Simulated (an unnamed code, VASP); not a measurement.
## Two plane-wave programs on SnS

```
Sn S
1.0
     0.00000    2.90000    2.90000
     2.90000    0.00000    2.90000
     2.90000    2.90000    0.00000
Sn S
1 1
Direct
  0.50000 0.50000 0.50000
  0.00000 0.00000 0.00000
```

Measurements of this composition are mostly on another form, of space group No. 62.

Alike in both runs: task single point; functional PBEsol; k mesh 6 × 6 × 6; occupations gaussian, width 0.1 eV; no spin polarisation.

|  | VASP | unnamed code |
| --- | --- | --- |
| version | VASP 6.6.1 | unnamed code |
| potentials or method | VASP PAW PBE potentials, release 64 (Sn_d, S) | scalar-relativistic, plane waves, PAW |
| plane-wave cutoff (eV) | 520 | 420 |
| valence electrons in the cell | 20 | 20 |

|  | VASP | unnamed code | unnamed code less VASP |
| --- | --- | --- | --- |
| gap on the k mesh at the Fermi level (eV) | 0.71 | 0.71 | +0.001 |
| least direct gap on the mesh (eV) | 0.71 | 0.71 | +0.001 |
| pressure (GPa) | -2.2 | -2.2 | 0.00 |

The functional is the same, so the differences come from potentials, cutoffs and numerics.

Caveats: the PAW data sets were made with another functional, which shifts forces and pressure a little (VASP); spin-orbit coupling is left out, which moves the levels of the heavy elements. A k mesh can miss the band edges.
